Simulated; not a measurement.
# BaMn2Sb2 (I4/mmm): notebook, part 2 of 2

Earlier steps stand in the parts before.

### Step 4. Band structure, r2SCAN, collinear spin, ferromagnetic start

The input, input.yaml:

```yaml
crystal:
  lattice:
    - [-2.265153, 2.265153, 6.471912]
    - [2.265153, -2.265153, 6.471912]
    - [2.265153, 2.265153, -6.471912]
  atoms:
    - { symbol: Ba, position: [0.0, 0.0, 0.0] }
    - { symbol: Sb, position: [0.363767, 0.363767, 0.0] }
    - { symbol: Sb, position: [0.636233, 0.636233, 0.0] }
    - { symbol: Mn, position: [0.25, 0.75, 0.5], spin: 4.0 }
    - { symbol: Mn, position: [0.75, 0.25, 0.5], spin: 4.0 }
hamiltonian:
  xc: r2scan
  pseudopotentials: { kind: paw }
magnetization:
  spin_polarized: true
kpoints:
  mp_grid: { grid: [8, 8, 8] }
  band_path:
    path:
      - [[0.0, 0.0, 0.0], [0.0, 0.0, 0.5], [-0.0612491239, 0.0612491239, 0.5], [-0.280624562, 0.280624562, 0.280624562], [0.0, 0.0, 0.0], [0.5, 0.5, -0.5], [0.280624562, 0.719375438, -0.280624562], [0.0, 0.5, 0.0], [0.25, 0.25, 0.25], [0.5, 0.5, -0.0612491239], [0.5, 0.5, -0.5]]
      - [[0.0, 0.0, 0.5], [0.25, 0.25, 0.25]]
    npoints: 14
scf:
  occupations: { method: fermi_dirac, width: 0.05 }
  n_extra_bands: 12
output:
  forces: true
  stress: true
  eigenvalues: true
  fatbands: true
```

The run is started by

```
$ dft run input.yaml --threads 2 --pin off --max-ram 5632MiB --backend cpu --events-out ev --progress --plain --runs-dir out
```

Wall time 4.2 min (2 threads of Intel Xeon at 2.50GHz (Skylake/Cascade Lake), shared host); peak memory 1.5 GiB.

The run converged. Its results:

```
Free energy            : -26773.7064 eV
Pressure               : 2.7 GPa
Largest force          : 0.349 eV/Å
Band gap on the k mesh : none (metal or under the smearing width)
Net moment             : 8.67 μB per cell
Absolute moment        : 9.07 μB per cell
Site moments           : Ba +0.06; Sb -0.04; Mn +4.04 μB
```

Forces on the atoms (eV/Å):
```
Ba   0.000  0.000  0.000
Sb   0.000  0.000  0.349
Sb   0.000  0.000 -0.349
Mn   0.000  0.000  0.000
Mn   0.000  0.000  0.000
```

Stress tensor (GPa, compression positive):
```
2.34 0.00 0.00
0.00 2.34 0.00
0.00 0.00 3.28
```

Levels at the corners of the path, in eV from the Fermi level:
Spin up:
| point | band 38 | band 39 | band 40 | band 41 | band 42 | band 43 |
| --- | --- | --- | --- | --- | --- | --- |
| Γ | 0.10 | 0.33 | 0.33 | 1.60 | 2.06 | 2.36 |
| X | -2.36 | -2.32 | -1.24 | 2.21 | 3.06 | 3.35 |
| Y | -2.35 | -2.32 | -1.19 | 2.29 | 2.97 | 3.52 |
| S | -1.12 | 0.18 | 0.33 | 1.14 | 1.90 | 2.27 |
| Γ | 0.10 | 0.33 | 0.33 | 1.60 | 2.06 | 2.36 |
| Z | -1.37 | 0.08 | 0.55 | 0.55 | 1.47 | 3.05 |
| S1 | -1.12 | 0.18 | 0.33 | 1.14 | 1.90 | 2.27 |
| N | -0.98 | -0.49 | -0.06 | 1.74 | 2.26 | 2.47 |
| P | -2.33 | -2.33 | -1.38 | 3.09 | 3.18 | 3.18 |
| Y1 | -2.35 | -2.32 | -1.19 | 2.29 | 2.97 | 3.52 |
| Z | -1.37 | 0.08 | 0.55 | 0.55 | 1.47 | 3.05 |
| X | -2.36 | -2.32 | -1.24 | 2.21 | 3.06 | 3.35 |
| P | -2.33 | -2.33 | -1.38 | 3.09 | 3.18 | 3.18 |
Spin down:
```tsv
point	band 29	band 30	band 31	band 32	band 33	band 34
Γ	-2.31	-1.89	-0.27	0.45	0.90	0.90
X	-2.76	-1.31	-0.55	0.28	0.34	0.60
Y	-2.83	-1.41	-0.47	0.24	0.37	0.73
S	-2.21	-1.60	0.25	0.30	0.77	0.81
Γ	-2.31	-1.89	-0.27	0.45	0.90	0.90
Z	-2.37	-2.37	-0.25	-0.24	-0.09	1.75
S1	-2.21	-1.60	0.25	0.30	0.77	0.81
N	-2.24	-1.81	0.40	0.64	0.66	0.84
P	-2.90	-1.64	0.02	0.31	0.31	0.35
Y1	-2.83	-1.41	-0.47	0.24	0.37	0.73
Z	-2.37	-2.37	-0.25	-0.24	-0.09	1.75
X	-2.76	-1.31	-0.55	0.28	0.34	0.60
P	-2.90	-1.64	0.02	0.31	0.31	0.35
```

Caveat: the magnetic or orbital state may not be the lowest; spin-orbit coupling is left out, which moves the levels of the heavy elements; only a ferromagnetic start was run, and an antiferromagnetic order may lie lower in energy; the PAW data sets come from PBE, with cores solved anew for the run's functional, which leaves a small shift of forces and pressure.

### Step 5. Band structure, LDA, non-collinear spin, ferromagnetic start, spin-orbit coupling

input.yaml: that of step 4 with these lines changed.

```diff
@@ -9,11 +9,12 @@
     - { symbol: Sb, position: [0.636233, 0.636233, 0.0] }
-    - { symbol: Mn, position: [0.25, 0.75, 0.5], spin: 4.0 }
-    - { symbol: Mn, position: [0.75, 0.25, 0.5], spin: 4.0 }
+    - { symbol: Mn, position: [0.25, 0.75, 0.5], spin: 4.0, spin_axis: [4.0, 0.0, 0.0] }
+    - { symbol: Mn, position: [0.75, 0.25, 0.5], spin: 4.0, spin_axis: [4.0, 0.0, 0.0] }
 hamiltonian:
-  xc: r2scan
-  pseudopotentials: { kind: paw }
+  xc: lda
+  pseudopotentials: { kind: paw_fr }
 magnetization:
-  spin_polarized: true
+  noncollinear: true
+  spin_orbit: true
 kpoints:
-  mp_grid: { grid: [8, 8, 8] }
+  mp_grid: { grid: [6, 6, 6] }
   band_path:
```

The run is started by

```
$ dft run input.yaml --threads 2 --pin off --max-ram 5632MiB --backend cpu --events-out ev --progress --plain --runs-dir out
```

It took 9.5 min on 2 threads of Intel Xeon at 2.50GHz (Skylake/Cascade Lake), shared host; peak memory 1.8 GiB.

It converged, with:

```
Free energy            : -26143.8636 eV
Pressure               : -5.3 GPa
Largest force          : 0.420 eV/Å
Band gap on the k mesh : none (metal or under the smearing width)
Net moment             : 7.50 μB per cell
Absolute moment        : 7.80 μB per cell
```

Forces on the atoms (eV/Å):
```
Ba   0.000  0.000  0.000
Sb   0.000  0.000 -0.420
Sb   0.000  0.000  0.420
Mn   0.000  0.000  0.000
Mn   0.000  0.000  0.000
```

Stress tensor (GPa, compression positive):
```
-5.48  0.00  0.00
 0.00 -5.48  0.00
 0.00  0.00 -4.81
```

Levels at the corners of the path, in eV from the Fermi level:
```csv
point,band 67,band 68,band 69,band 70,band 71,band 72,band 73,band 74,band 75,band 76
Γ,-1.17,-0.39,0.24,0.43,0.44,0.46,0.90,0.92,1.02,1.02
X,-1.01,-1.00,-0.83,-0.78,-0.66,-0.02,0.04,0.32,0.74,0.90
Y,-1.15,-0.99,-0.94,-0.64,-0.57,-0.04,0.06,0.43,0.75,0.92
S,-0.70,-0.37,0.06,0.09,0.45,0.49,0.67,0.86,0.88,0.97
Γ,-1.17,-0.39,0.24,0.43,0.44,0.46,0.90,0.92,1.02,1.02
Z,-0.83,-0.83,-0.39,-0.38,-0.05,0.43,1.13,1.14,1.17,1.19
S1,-0.70,-0.37,0.06,0.09,0.45,0.49,0.67,0.86,0.88,0.97
N,-0.33,-0.19,-0.04,0.20,0.34,0.41,0.43,0.52,0.64,0.69
P,-1.24,-1.02,-0.99,-0.88,-0.17,0.01,0.01,0.21,0.82,0.82
Y1,-1.15,-0.99,-0.94,-0.64,-0.57,-0.04,0.06,0.43,0.75,0.92
Z,-0.83,-0.83,-0.39,-0.38,-0.05,0.43,1.13,1.14,1.17,1.19
X,-1.01,-1.00,-0.83,-0.78,-0.66,-0.02,0.04,0.32,0.74,0.90
P,-1.24,-1.02,-0.99,-0.88,-0.17,0.01,0.01,0.21,0.82,0.82
```

Moments on the atoms (μB; x, y, z):
```
Ba  0.02 0.00 0.00
Sb  0.00 0.00 0.00
Sb  0.00 0.00 0.00
Mn  3.28 0.00 0.00
Mn  3.28 0.00 0.00
```

Caveat: only a ferromagnetic start was run, and an antiferromagnetic order may lie lower in energy; the PAW data sets come from PBE, with cores solved anew for the run's functional, which leaves a small shift of forces and pressure; the thresholds are loose for stress.

### Step 6. Band structure, PBEsol, collinear spin, ferromagnetic start

input.yaml: that of step 5 with these lines changed.

```diff
@@ -9,12 +9,11 @@
     - { symbol: Sb, position: [0.636233, 0.636233, 0.0] }
-    - { symbol: Mn, position: [0.25, 0.75, 0.5], spin: 4.0, spin_axis: [4.0, 0.0, 0.0] }
-    - { symbol: Mn, position: [0.75, 0.25, 0.5], spin: 4.0, spin_axis: [4.0, 0.0, 0.0] }
+    - { symbol: Mn, position: [0.25, 0.75, 0.5], spin: 4.0 }
+    - { symbol: Mn, position: [0.75, 0.25, 0.5], spin: 4.0 }
 hamiltonian:
-  xc: lda
-  pseudopotentials: { kind: paw_fr }
+  xc: pbesol
+  pseudopotentials: { kind: paw }
 magnetization:
-  noncollinear: true
-  spin_orbit: true
+  spin_polarized: true
 kpoints:
-  mp_grid: { grid: [6, 6, 6] }
+  mp_grid: { grid: [8, 8, 8] }
   band_path:
```

Potentials or basis: built-in PAW.

The run is started by

```
$ dft run input.yaml --threads 2 --pin off --max-ram 5632MiB --backend cpu --events-out ev --progress --plain --runs-dir out
```

Run time: 2.1 min. Hardware: 2 threads of Intel Xeon at 2.50GHz (Skylake/Cascade Lake), shared host; peak memory 1.1 GiB.

It converged, with:

- Free energy: -26417.4764 eV
- Pressure: -2.8 GPa
- Largest force: 0.142 eV/Å
- Band gap on the k mesh: none (metal or under the smearing width)
- Net moment: 7.66 μB per cell
- Absolute moment: 8.06 μB per cell
- Site moments: Ba +0.05; Sb -0.05; Mn +3.59 μB

Forces on the atoms (eV/Å):
```
Ba   0.000  0.000  0.000
Sb   0.000  0.000 -0.142
Sb   0.000  0.000  0.142
Mn   0.000  0.000  0.000
Mn   0.000  0.000  0.000
```

Stress tensor (GPa, compression positive):
```
-2.92  0.00  0.00
 0.00 -2.92  0.00
 0.00  0.00 -2.51
```

Levels at the corners of the path, in eV from the Fermi level:
Spin up:
```csv
point,band 36,band 37,band 38,band 39,band 40,band 41,band 42,band 43
Γ,-1.57,-1.37,0.14,0.85,0.85,2.04,2.12,2.46
X,-1.91,-1.63,-1.19,-1.17,-0.85,2.39,3.13,3.51
Y,-1.78,-1.61,-1.30,-1.16,-0.71,2.48,3.04,3.67
S,-1.80,-0.83,-0.47,0.77,0.80,1.24,2.04,2.48
Γ,-1.57,-1.37,0.14,0.85,0.85,2.04,2.12,2.46
Z,-1.37,-0.95,-0.93,0.31,1.07,1.07,1.79,3.26
S1,-1.80,-0.83,-0.47,0.77,0.80,1.24,2.04,2.48
N,-2.06,-0.41,-0.32,-0.14,0.57,1.94,2.36,2.62
P,-1.78,-1.78,-1.17,-1.17,-0.97,3.19,3.29,3.29
Y1,-1.78,-1.61,-1.30,-1.16,-0.71,2.48,3.04,3.67
Z,-1.37,-0.95,-0.93,0.31,1.07,1.07,1.79,3.26
X,-1.91,-1.63,-1.19,-1.17,-0.85,2.39,3.13,3.51
P,-1.78,-1.78,-1.17,-1.17,-0.97,3.19,3.29,3.29
```
Spin down:
| point | band 27 | band 28 | band 29 | band 30 | band 31 | band 32 | band 33 | band 34 | band 35 | band 36 |
| --- | --- | --- | --- | --- | --- | --- | --- | --- | --- | --- |
| Γ | -2.13 | -2.00 | -2.00 | -1.69 | -0.40 | 0.44 | 0.53 | 0.57 | 1.09 | 1.09 |
| X | -3.19 | -2.61 | -2.30 | -0.94 | -0.68 | 0.03 | 0.09 | 0.36 | 0.83 | 1.00 |
| Y | -3.18 | -2.58 | -2.39 | -1.06 | -0.61 | 0.00 | 0.11 | 0.47 | 0.85 | 1.01 |
| S | -2.57 | -2.31 | -1.83 | -1.36 | 0.07 | 0.10 | 0.51 | 0.51 | 0.76 | 1.06 |
| Γ | -2.13 | -2.00 | -2.00 | -1.69 | -0.40 | 0.44 | 0.53 | 0.57 | 1.09 | 1.09 |
| Z | -2.08 | -2.08 | -2.07 | -2.07 | -0.39 | -0.34 | -0.10 | 1.26 | 1.26 | 1.33 |
| S1 | -2.57 | -2.31 | -1.83 | -1.36 | 0.07 | 0.10 | 0.51 | 0.51 | 0.76 | 1.06 |
| N | -2.31 | -2.31 | -1.83 | -1.57 | 0.21 | 0.37 | 0.45 | 0.49 | 0.59 | 0.77 |
| P | -3.14 | -2.44 | -2.44 | -1.35 | -0.17 | 0.06 | 0.06 | 0.22 | 0.91 | 0.91 |
| Y1 | -3.18 | -2.58 | -2.39 | -1.06 | -0.61 | 0.00 | 0.11 | 0.47 | 0.85 | 1.01 |
| Z | -2.08 | -2.08 | -2.07 | -2.07 | -0.39 | -0.34 | -0.10 | 1.26 | 1.26 | 1.33 |
| X | -3.19 | -2.61 | -2.30 | -0.94 | -0.68 | 0.03 | 0.09 | 0.36 | 0.83 | 1.00 |
| P | -3.14 | -2.44 | -2.44 | -1.35 | -0.17 | 0.06 | 0.06 | 0.22 | 0.91 | 0.91 |

Caveat: the magnetic or orbital state may not be the lowest; spin-orbit coupling is left out, which moves the levels of the heavy elements; only a ferromagnetic start was run, and an antiferromagnetic order may lie lower in energy; the PAW data sets come from PBE, with cores solved anew for the run's functional, which leaves a small shift of forces and pressure.

### Step 7. Against experiment

Step 5. Against the measured gap of BaMn2Sb2, 0.411 eV (from transport; “Structure-Property Relationship in Layered BaMn2Sb2 and Ba2Mn3Sb2O2”, 2019, arxiv:1901.01320), the calculated 0.00 eV is off by -0.41 eV. The value is that of LDA on a finite k mesh, which can miss the band edges, without temperature or zero-point motion. Semilocal functionals fall short of measured gaps as a rule. The run's magnetic order (non-collinear spin, ferromagnetic start, spin-orbit coupling) needn't be the measured crystal's. The cell is a database's relaxed one, not the measured one, which moves gaps too.
